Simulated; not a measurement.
input.yaml

```yaml
crystal:
  lattice:
    - [5.774961768, 0.0, 0.0]
    - [0.0, 6.209196655, 0.0]
    - [0.0, 0.0, 2.9194221533]
  atoms:
    - { symbol: Ge, position: [0.1670572881, 0.6283433966, 0.0] }
    - { symbol: Ge, position: [0.8329427119, 0.3716566034, 0.0] }
    - { symbol: Ge, position: [0.3329427119, 0.1283433966, 0.5] }
    - { symbol: Ge, position: [0.6670572881, 0.8716566034, 0.5] }
    - { symbol: Pt, position: [0.0, 0.0, 0.0] }
    - { symbol: Pt, position: [0.5, 0.5, 0.5] }
basis:
  ecutwfc: 420
kpoints:
  mp_grid: { grid: [6, 6, 12] }
  band_path:
    path:
      - [[0.0, 0.0, 0.0], [0.5, 0.0, 0.0], [0.5, 0.5, 0.0], [0.0, 0.5, 0.0], [0.0, 0.0, 0.0], [0.0, 0.0, 0.5], [0.5, 0.0, 0.5], [0.5, 0.5, 0.5], [0.0, 0.5, 0.5], [0.0, 0.0, 0.5]]
      - [[0.5, 0.0, 0.0], [0.5, 0.0, 0.5]]
      - [[0.0, 0.5, 0.0], [0.0, 0.5, 0.5]]
      - [[0.5, 0.5, 0.0], [0.5, 0.5, 0.5]]
    npoints: 14
hamiltonian:
  xc: pbesol
scf:
  occupations: { method: gaussian, width: 0.1 }
  n_extra_bands: 15
output:
  forces: true
  stress: true
  eigenvalues: true
  populations: true
  dos: { projected: true, de: 0.02, nscf_kmesh: { grid: [9, 9, 18] } }
  bader: true
  write_density: true
  write_potential: true
  elf: true
  volumetric_format: npy
```

Run as
```bash
dft run input.yaml --threads 1 --pin off --max-ram 2560MiB --backend cpu --events-out ev --progress --plain --runs-dir out
```

Method: DFT PBEsol, scalar-relativistic, plane waves, PAW.

From the run's log, abridged (iterations and final results):

```
SCF iter   1: F=—  HF=-41783.924182 eV  |F-HF|=—  |Δ(HF+E_count)|=         —  Δρ=3.94e-3  dr2=8.45e-3  ethr=1.77e-3  ⟨swp⟩=5.2  Hψ=23826  notcnv=0  defer=203
SCF iter   2: F=—  HF=-41783.923800 eV  |F-HF|=—  |Δ(HF+E_count)|=   3.82e-4  Δρ=2.02e-3  dr2=2.51e-3  ethr=9.18e-6  ⟨swp⟩=2.0  Hψ=11355  notcnv=0  defer=244
SCF iter   3: F=—  HF=-41783.923507 eV  |F-HF|=—  |Δ(HF+E_count)|=   2.93e-4  Δρ=6.96e-4  dr2=3.51e-4  ethr=2.73e-6  ⟨swp⟩=2.4  Hψ=7582  notcnv=0  defer=244
SCF iter   4: F=—  HF=-41783.923454 eV  |F-HF|=—  |Δ(HF+E_count)|=   5.27e-5  Δρ=2.11e-4  dr2=5.57e-5  ethr=3.82e-7  ⟨swp⟩=2.1  Hψ=9972  notcnv=0  defer=244
SCF iter   5: F=—  HF=-41783.923446 eV  |F-HF|=—  |Δ(HF+E_count)|=   8.20e-6  Δρ=4.66e-5  dr2=3.01e-6  ethr=6.06e-8  ⟨swp⟩=2.6  Hψ=9184  notcnv=0  defer=244
SCF iter   6: F=—  HF=-41783.923445 eV  |F-HF|=—  |Δ(HF+E_count)|=   6.49e-7  Δρ=1.60e-5  dr2=3.11e-7  ethr=3.28e-9  ⟨swp⟩=2.7  Hψ=10206  notcnv=0  defer=244
SCF iter   7: F=-41783.923445 eV  HF=-41783.923445 eV  |F-HF|=4.18e-9  |Δ(HF+E_count)|=   4.45e-8  Δρ=2.97e-6  dr2=1.09e-8  ethr=1.09e-10  ⟨swp⟩=12.0  Hψ=43095  notcnv=0
SCF 1 converged in 7 iterations: F = -41783.923445 eV  dr2 = 1.09e-8
SCF converged after 7 iterations
Free energy (F): -41783.923445 eV
Harris-Foulkes:  -41783.923445 eV  (|F-HF|=4.18e-9)
Internal energy: -41783.911995 eV  (E = F + TS)
E sigma→0 (E₀):  -41783.917720 eV
Entropy (-TS):   -0.011450 eV (-1.908 meV/atom)
Fermi energy:    14.320023 eV
--- Per-component energies (eV) ---
  E_band       = -860.783578
  E_kinetic    = 1724.384288
  E_local      = -12366.695469  (includes V_loc(G=0)·N_el)
  E_nonlocal   = 2080.980490
  E_hartree    = 5199.026278
  E_xc         = -823.733324
  E_vxc        = -867.907345  (∫ρ·V_xc dr)
  E_paw        = -26546.082685  (= ΣΔE_a)
  E_vpaw       = -1829.598627  (= ΣTr[D̂ρ^β])
  E_aug_tail   = 0.001711  (compensation charges beyond the density's cutoff)
  E_ewald      = -11056.038992
  E_core_change = 4.245707  (= ΣΔE_core)
  E_smearing   = -0.011450  (= −TS)
--- Forces (eV/Å), atoms counted from 1 ---
  atom   1  Ge    -0.00076570    -0.00057983     0.00000000
  atom   2  Ge     0.00076570     0.00057983     0.00000000
  atom   3  Ge     0.00076570    -0.00057983     0.00000000
  atom   4  Ge    -0.00076570     0.00057983     0.00000000
  atom   5  Pt     0.00000000     0.00000000     0.00000000
  atom   6  Pt     0.00000000     0.00000000     0.00000000
--- Stress (GPa, compression-positive) ---
       -0.010158       0.000000       0.000000
        0.000000       0.008098       0.000000
        0.000000       0.000000       0.002187
  P = ⅓ Tr σ = 0.0000 GPa (0.000 kbar)
--- Band table (eV; the first three rows and the last of 112) ---
  k-point 0: bands = ["-84.6000", "-84.6000", "-38.8803", "-38.8798", "-38.7483", "-38.7478", "-38.6959", "-38.6959", "-10.2097", "-10.2047", "-10.1332", "-10.1319", "-10.1007", "-10.0976", "-10.0922", "-10.0896", "-10.0685", "-10.0620", "-10.0603", "-10.0602", "-10.0498", "-10.0426", "-10.0259", "-10.0243", "-10.0018", "-9.9912", "-9.9634", "-9.9549", "1.7472", "3.9857", "5.8653", "5.8745", "7.3607", "8.3291", "8.5745", "9.7131", "9.9371", "10.8233", "11.0083", "11.2271", "11.2765", "11.8950", "11.9243", "11.9889", "12.0152", "12.1061", "15.8815", "18.7096", "19.6857", "19.8058", "20.3413", "20.6817", "20.7807", "22.7514", "23.2519", "23.3057", "23.8754", "24.3348", "25.1945", "25.8582", "2 ...
  k-point 1: bands = ["-84.5997", "-84.5997", "-38.8794", "-38.8789", "-38.7475", "-38.7470", "-38.7055", "-38.7055", "-10.2040", "-10.1990", "-10.1260", "-10.1246", "-10.1017", "-10.0986", "-10.0927", "-10.0893", "-10.0687", "-10.0638", "-10.0633", "-10.0594", "-10.0528", "-10.0462", "-10.0279", "-10.0266", "-10.0011", "-9.9906", "-9.9627", "-9.9546", "1.8735", "4.0972", "5.9292", "5.9355", "7.5494", "8.4130", "8.7325", "9.7681", "9.9736", "10.4547", "10.8461", "10.9921", "11.6736", "11.7655", "11.8987", "12.0502", "12.0602", "12.4878", "15.8734", "17.6774", "19.5456", "19.8070", "19.8734", "20.5769", "20.9044", "21.8864", "22.0180", "22.6344", "24.4521", "25.1046", "25.7795", "26.2079", "2 ...
  k-point 2: bands = ["-84.5987", "-84.5987", "-38.8768", "-38.8763", "-38.7452", "-38.7447", "-38.7316", "-38.7316", "-10.1892", "-10.1844", "-10.1106", "-10.1068", "-10.1050", "-10.1032", "-10.0899", "-10.0825", "-10.0723", "-10.0695", "-10.0655", "-10.0610", "-10.0592", "-10.0555", "-10.0332", "-10.0328", "-9.9989", "-9.9894", "-9.9606", "-9.9536", "2.2482", "4.4245", "6.0810", "6.1330", "8.0972", "8.6572", "9.1419", "9.8631", "9.9563", "10.0402", "10.5447", "10.9028", "11.5007", "11.6043", "11.8943", "12.1788", "12.6376", "13.0740", "15.5980", "16.1802", "17.7497", "19.3196", "19.8460", "20.3800", "20.5576", "20.7917", "21.5361", "21.8617", "24.5814", "24.9442", "25.3130", "25.4962", "26 ...
  k-point 111: bands = ["-84.5949", "-84.5949", "-38.8660", "-38.8660", "-38.8379", "-38.8379", "-38.7357", "-38.7357", "-10.1462", "-10.1462", "-10.1387", "-10.1387", "-10.1056", "-10.1056", "-10.0853", "-10.0853", "-10.0734", "-10.0734", "-10.0546", "-10.0546", "-10.0336", "-10.0336", "-10.0272", "-10.0272", "-9.9890", "-9.9890", "-9.9460", "-9.9460", "5.6101", "5.6101", "7.4526", "7.4526", "8.6867", "8.6867", "8.8668", "8.8668", "10.1957", "10.1957", "10.3881", "10.3881", "11.1936", "11.1936", "11.5891", "11.5891", "14.1978", "14.1978", "15.3358", "15.3358", "17.2777", "17.2777", "18.5835", "18.5835", "19.6130", "19.6130", "20.6293", "20.6293", "20.7448", "20.7448", "22.3066", "22.3066",  ...
--- Löwdin populations: 6 sites ---
  site symbol q [e]
     0     Ge     14.1315
     1     Ge     14.1315
     2     Ge     14.1315
     3     Ge     14.1315
     4     Pt     17.5753
     5     Pt     17.5753
  spilling = 0.003514 (of n_electrons = 92.000000)
--- Bader charges: 6 sites ---
  site symbol charge [e]  shift [e]
     0     Ge      0.3974     0.0012
     1     Ge      0.3974     0.0012
     2     Ge      0.3974     0.0012
     3     Ge      0.3975     0.0012
     4     Pt     -0.7949     0.0024
     5     Pt     -0.7949     0.0024
  estimated error of the sums over rays = 4.1e-4 e
```

The run converged.

It took 3.2 min on 1 thread of Arm Neoverse V2 (shared host), peak memory 1.1 GiB.

Spin–orbit coupling is left out, which can shift energies with elements as heavy as these.